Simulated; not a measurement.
## ¹⁷O NMR of the central transition in Na₄GeO₄

Cell: a Materials Project structure (computed, not necessarily an observed phase), atoms as given.

Space group P-1 (No. 2); a = 5.6576, b = 5.6637, c = 8.5459 Å, α = 81.35°, β = 71.36°, γ = 68.11°.

```
site  Wyckoff  site symmetry       x       y       z
 Na1       2i              1  0.9816  0.2345  0.0638
 Na2       2i              1  0.4474  0.7400  0.1037
 Na3       2i              1  0.8923  0.7729  0.3198
 Na4       2i              1  0.2589  0.7429  0.5129
  Ge       2i              1  0.3429  0.2209  0.2552
 O11       2i              1  0.3366  0.9706  0.8623
 O12       2i              1  0.7965  0.5249  0.8760
 O14       2i              1  0.8608  0.9700  0.6954
 O16       2i              1  0.6480  0.6547  0.5714
```

One atom of each set is listed.

All values are calculated (DFT, PBE, plane waves and PAW, scalar-relativistic, 420 eV cutoff, Γ-centred 5×4×3 k-points, Fermi–Dirac smearing 0.02 eV), not measured.

¹⁷O has I = 5/2 and Q = -25.58 mb (Pyykkö 2018); at 16.4 T its Larmor frequency is ν₀ = 94.7 MHz. Only the quadrupole interaction is simulated: positions count from each site's isotropic chemical shift, and J coupling is left out, as are shift anisotropy and dipolar coupling, which fast spinning averages.

(1) What does the ¹⁷O spectrum (fast magic-angle spinning) show for each site?

Results:

(1) 

| site | first shell | C_Q (MHz) | η | P_Q (MHz) | δ_QIS (ppm) | breadth (kHz) |
| --- | --- | --- | --- | --- | --- | --- |
| O11 | 1 Ge at 1.78 Å; also 5 Na at 2.33–2.48 Å | -5.27 | 0.10 | 5.27 | -18.6 | 3.89 |
| O12 | 1 Ge at 1.78 Å, 5 Na at 2.32–2.37 Å | -5.12 | 0.07 | 5.12 | -17.5 | 3.63 |
| O14 | 1 Ge at 1.78 Å; also 5 Na at 2.31–2.46 Å | -5.21 | 0.07 | 5.21 | -18.2 | 3.77 |
| O16 | 1 Ge at 1.76 Å, 3 Na at 2.27–2.31 Å; also 2 Na at 3.11–3.33 Å | -5.37 | 0.10 | 5.38 | -19.4 | 4.05 |

δ_QIS = −(ν_Q²/30ν₀²)[I(I+1) − 3/4](1 + η²/3) × 10⁶ ppm with ν_Q = 3|C_Q|/[2I(2I−1)]; it falls as 1/B₀² in ppm, and the breadth as 1/B₀ in kHz.

At O11 and O14 V_zz points along its bond to Ge (within 4°) in each case. At O12 and O16 V_zz points along its shortest bond, to Ge (within 3°) in each case.

The largest force is 0.3 eV/Å, so the atoms aren't at the calculated equilibrium and relaxing them would move these values.

Timing: a run of the calculation behind this (18 atoms in its input) needed 26 s of wall time on one thread of Intel Xeon 6975P-C (Granite Rapids). The command was `dft run input.yaml --threads 1 --pin off --max-ram 2560MiB --backend cpu --events-out ev --progress --plain --runs-dir out`. The host was shared, so the time is rough. The program was a development build.
